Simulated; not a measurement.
The cell is the one relaxed in the Materials Project (mp-998949), not relaxed further here; entries there can be hypothetical.

Input and log of a run on TiPt: DFT, r2SCAN, PAW with the program's default frozen-core files, scalar-relativistic.

```yaml
crystal:
  lattice:
    - [4.60029319, 0.0, 0.0]
    - [0.0, 2.76817254, 0.0]
    - [0.0, 0.0, 4.85030699]
  atoms:
    - { symbol: Ti, position: [0.25, 0.5, 0.69877908] }
    - { symbol: Ti, position: [0.75, 0.5, 0.30122092] }
    - { symbol: Pt, position: [0.25, 0.0, 0.18780749] }
    - { symbol: Pt, position: [0.75, 0.0, 0.81219251] }
kpoints:
  mp_grid: { grid: [8, 13, 8] }
  band_path:
    path:
      - [0.0, 0.0, 0.0]
      - [0.5, 0.0, 0.0]
      - [0.5, 0.5, 0.0]
      - [0.0, 0.5, 0.0]
      - [0.0, 0.0, 0.0]
      - [0.0, 0.0, 0.5]
      - [0.5, 0.0, 0.5]
      - [0.5, 0.5, 0.5]
      - [0.0, 0.5, 0.5]
    npoints: 8
scf:
  occupations: { method: fermi_dirac, width: 0.05 }
hamiltonian:
  xc: r2scan
  pseudopotentials: { kind: paw }
output:
  forces: true
  stress: true
  eigenvalues: true
  efg: { contact_densities: true }
  populations: true
  bader: true
  dos: { projected: true, de: 0.2, e_range: [-14, 8] }
```

Output:

```
Pt: output.efg is read without spin–orbit coupling, which moves field gradients at and beside such atoms by some per cent and up to a factor of two; PAW files take it under magnetization.noncollinear and magnetization.spin_orbit
Engine: dft
Pseudopotentials: kind: paw
Pseudopotential: Ti, paw, valence charge 12, recommended cutoff 500 eV (meta_gga)
Pseudopotential: Pt, paw, valence charge 18, recommended cutoff 500 eV (meta_gga)
Functional definition: r2SCAN
  parameter k0 = 0.174
  parameter k1 = 0.065
  parameter a1 = 4.9479
  exchange = r2scan_x(k0 = k0, k1 = k1, a1 = a1)
  correlation = r2scan_c
Crystal: 4 atoms, lattice volume = 61.766 Å³
Basis set: ecut = 500 eV, 1563 PW (Γ), exchange–correlation on 144×96×144 points (64 copies of the dense FFT grid, shifted against one another)
Bands: 36, of which v1, the nominal top of the filled ones, is band 30 counted from 1 (29 counted from 0)
Symmetry: 8 space group operations
Space group: Pmma (ITA 51), of the structure as read, at distance tolerance 4.0e-5 Å
k-points: 175 of 832
Non-local potential: Ti, projectors of the file, l = 0: 3, l = 1: 2, l = 2: 3, l = 3: 1
Non-local potential: Pt, projectors of the file, l = 0: 3, l = 1: 2, l = 2: 2, l = 3: 1
PAW form: soft (Blöchl's): semilocal exchange-correlation on the pseudo side does not see the compensation charge
PAW frozen core: Ti, regenerated for the run's functional (the file was generated under x = pbe(κ = 0.804, μ = 0.2195149727645171), c = pbe(β = 0.06672455060314922))
PAW frozen core: Pt, regenerated for the run's functional (the file was generated under x = pbe(κ = 0.804, μ = 0.2195149727645171), c = pbe(β = 0.06672455060314922))
PAW one-centre angular grid: Ti, 590 points (default); XC on 160 Gauss nodes
PAW one-centre angular grid: Pt, 590 points (default); XC on 160 Gauss nodes
Initial density: superposition of atomic densities (neutral atoms: chi_scale 0, normalization atom), corrected by the library's trained network
Initial wavefunctions: pseudopotential atomic-orbital guess
Functional: x = r2scan, c = r2scan; τ floored in thin density (d = 2e-4 eV/Å³)
SCF iter   1: F=—  HF=-30086.430787 eV  |F-HF|=—  |Δ(HF+E_count)|=         —  Δρ=3.38e-2  dr2=1.32e0  dr2_τ=1.17e-1  ethr=1.77e-3  ⟨swp⟩=4.4  Hψ=19850  notcnv=0
preconditioner: auto → Kerker (q_TF=auto, 2.715 Å⁻¹)  [metal: Δε(μ)=0.006 eV  Ē_g=5.575 eV  σ=0.050 eV  W_gap=0.03  n_scr=20 (ndim 8)  ℏωp=25.0 eV  f_vac=0.000  D(μ)=3.15/eV (n_scr^D=38)]
SCF iter   2: F=—  HF=-30086.332664 eV  |F-HF|=—  |Δ(HF+E_count)|=   9.81e-2  Δρ=1.07e-2  dr2=5.46e-2  dr2_τ=6.02e-2  ethr=1.77e-3  ⟨swp⟩=2.3  Hψ=9653  notcnv=0  defer=2
SCF iter   3: F=—  HF=-30086.344219 eV  |F-HF|=—  |Δ(HF+E_count)|=   1.16e-2  Δρ=4.95e-3  dr2=1.58e-2  dr2_τ=5.78e-4  ethr=9.09e-5  ⟨swp⟩=2.2  Hψ=9331  notcnv=0  defer=2
SCF iter   4: F=—  HF=-30086.348079 eV  |F-HF|=—  |Δ(HF+E_count)|=   3.86e-3  Δρ=1.17e-3  dr2=1.04e-3  dr2_τ=8.03e-5  ethr=2.64e-5  ⟨swp⟩=2.0  Hψ=9732  notcnv=0  defer=2
SCF iter   5: F=—  HF=-30086.348267 eV  |F-HF|=—  |Δ(HF+E_count)|=   1.88e-4  Δρ=5.92e-4  dr2=5.09e-4  dr2_τ=2.63e-5  ethr=1.73e-6  ⟨swp⟩=2.0  Hψ=8788  notcnv=0  defer=2
SCF iter   6: F=—  HF=-30086.348269 eV  |F-HF|=—  |Δ(HF+E_count)|=   1.19e-6  Δρ=1.92e-4  dr2=4.43e-5  dr2_τ=4.90e-7  ethr=8.48e-7  ⟨swp⟩=2.1  Hψ=7579  notcnv=0  defer=2
SCF iter   7: F=—  HF=-30086.348272 eV  |F-HF|=—  |Δ(HF+E_count)|=   3.80e-6  Δρ=5.36e-5  dr2=3.12e-6  dr2_τ=1.98e-7  ethr=7.39e-8  ⟨swp⟩=2.0  Hψ=8534  notcnv=0  defer=2
SCF iter   8: F=—  HF=-30086.348272 eV  |F-HF|=—  |Δ(HF+E_count)|=   3.30e-8  Δρ=1.51e-5  dr2=2.17e-7  dr2_τ=9.91e-9  ethr=5.19e-9  ⟨swp⟩=2.3  Hψ=8378  notcnv=0  defer=2
SCF iter   9: F=-30086.348272 eV  HF=-30086.348272 eV  |F-HF|=4.11e-9  |Δ(HF+E_count)|=   1.56e-8  Δρ=3.68e-6  dr2=1.25e-8  dr2_τ=1.61e-9  ethr=1.67e-10  ⟨swp⟩=4.2  Hψ=20383  notcnv=0
SCF 1 converged in 9 iterations: F = -30086.348272 eV  dr2 = 1.25e-8
  greatest PAW one-centre occupation: 1.001 electrons in one spin orbital (limit 2), on the Ti atom at site 1 (counted from 0), in its partial waves of l = 1
NSCF: frozen V_eff on 65 k-points
SCF converged after 9 iterations
Free energy (F): -30086.348272 eV
Harris-Foulkes:  -30086.348272 eV  (|F-HF|=4.11e-9)
Internal energy: -30086.320775 eV  (E = F + TS)
E sigma→0 (E₀):  -30086.334524 eV
Entropy (-TS):   -0.027498 eV (-6.874 meV/atom)
Fermi energy:    19.217893 eV
--- Per-component energies (eV) ---
  E_band       = -668.799437
  E_kinetic    = 1822.662888
  E_local      = -4744.624941  (includes V_loc(G=0)·N_el)
  E_nonlocal   = 411.939218
  E_hartree    = 1840.431978
  E_xc         = -690.382191
  E_vxc        = -947.991449  (∫ρ·V_xc dr)
  E_paw        = -21071.366105  (= ΣΔE_a)
  E_vpaw       = -954.102696  (= ΣTr[D̂ρ^β])
  E_aug_tail   = 0.000490  (compensation charges beyond the density's cutoff)
  E_vtau       = 62.454199  (kinetic-family band-sum trace: ∫τ·v_τ [+ j·A + Jᵃ·Aᵃ] dr)
  E_ewald      = -7654.012210
  E_core_change = -0.969903  (= ΣΔE_core)
  E_smearing   = -0.027498  (= −TS)
  E_closure    = -0.000000  (closes the sum)
  Σ components = -30086.348272   (vs F -30086.348272, Δ=0.00e0)
--- Forces (eV/Å), atoms counted from 1 ---
  atom   1  Ti     0.00000000     0.00000000     0.00212976
  atom   2  Ti     0.00000000     0.00000000    -0.00212976
  atom   3  Pt     0.00000000     0.00000000     0.00574590
  atom   4  Pt     0.00000000     0.00000000    -0.00574590
  max |Σ_I F_I| component: 0.00e0 eV/Å
--- Stress (GPa, compression-positive) ---
       -0.133790       0.000000       0.000000
        0.000000      -0.929840       0.000000
        0.000000       0.000000      -0.009118
  P = ⅓ Tr σ = -0.3576 GPa (-3.576 kbar)
--- PAW observables at the nuclei: V_zz in 10²¹ V/m², potentials from the cell's mean, atoms counted from 1 ---
  atom   1  Ti V_zz =    +0.675522   η = 0.2684   by run symmetry: allowed
            electrostatic potential = -2538.285050 V   contact ρ = 56724.922728 e/Å³
  atom   2  Ti V_zz =    +0.675522   η = 0.2684   by run symmetry: allowed
            electrostatic potential = -2538.285050 V   contact ρ = 56724.922728 e/Å³
  atom   3  Pt V_zz =    -4.565284   η = 0.5345   by run symmetry: allowed
            electrostatic potential = -16122.389442 V   contact ρ = 12079381.316247 e/Å³
  atom   4  Pt V_zz =    -4.565284   η = 0.5345   by run symmetry: allowed
            electrostatic potential = -16122.389442 V   contact ρ = 12079381.316247 e/Å³
--- Band table (eV; the first three rows and the last of 175) ---
  k-point 0: bands = ["-81.8267", "-81.8210", "-40.4382", "-40.4084", "-35.4519", "-35.4178", "-35.3647", "-35.3638", "-35.3208", "-35.3088", "-15.7351", "-15.7167", "-15.6076", "-15.5825", "-15.2272", "-15.2058", "9.9735", "12.4818", "13.0106", "13.3073", "13.3833", "15.5863", "16.0434", "16.2353", "16.7440", "16.8388", "16.8492", "16.9515", "18.1353", "18.9393", "19.0149", "19.2356", "20.0983", "21.2570", "22.0277", "22.0446"]
  k-point 1: bands = ["-81.8267", "-81.8211", "-40.4384", "-40.4087", "-35.4516", "-35.4169", "-35.3644", "-35.3642", "-35.3208", "-35.3089", "-15.7341", "-15.7164", "-15.6118", "-15.5836", "-15.2273", "-15.2060", "10.0962", "12.4885", "13.0544", "13.3567", "13.4588", "15.5181", "16.0633", "16.2924", "16.5325", "16.6279", "16.8798", "16.9283", "18.1210", "18.9590", "18.9710", "19.1867", "20.0320", "21.5849", "21.9058", "21.9069"]
  k-point 2: bands = ["-81.8267", "-81.8211", "-40.4390", "-40.4095", "-35.4508", "-35.4147", "-35.3649", "-35.3639", "-35.3206", "-35.3090", "-15.7317", "-15.7154", "-15.6224", "-15.5864", "-15.2276", "-15.2063", "10.4418", "12.4549", "13.1758", "13.4991", "13.6761", "15.2284", "16.0316", "16.1164", "16.2750", "16.4439", "16.8672", "16.9503", "18.0606", "18.8752", "19.0273", "19.0685", "19.8926", "21.0007", "21.6130", "21.7789"]
  k-point 174: bands = ["-81.8109", "-81.8109", "-40.3521", "-40.3521", "-35.5881", "-35.5881", "-35.4135", "-35.4135", "-35.3312", "-35.3312", "-15.7592", "-15.7592", "-15.6731", "-15.6731", "-15.5259", "-15.5259", "12.8636", "12.8636", "13.3324", "13.3324", "14.3263", "14.3263", "14.7686", "14.7686", "17.2091", "17.2091", "19.2440", "19.2440", "19.7336", "19.7336", "20.5827", "20.5827", "20.6787", "20.6787", "21.9393", "21.9393"]
--- Löwdin populations: 4 sites ---
  site symbol       q [e]
     0     Ti     11.7175
     1     Ti     11.7175
     2     Pt     17.9390
     3     Pt     17.9390
  spilling = 0.011449 (of n_electrons = 60.000000)
--- Bader charges: 4 sites ---
  site symbol  charge [e]  shift [e]
     0     Ti      1.4650     0.0030
     1     Ti      1.4650     0.0030
     2     Pt     -1.4650     0.0030
     3     Pt     -1.4650     0.0030
  estimated error of the sums over rays = 4.4e-4 e
```

The run behind this (4 atoms in its input) took 82 s on one thread (processor not recorded). The program was a development build.
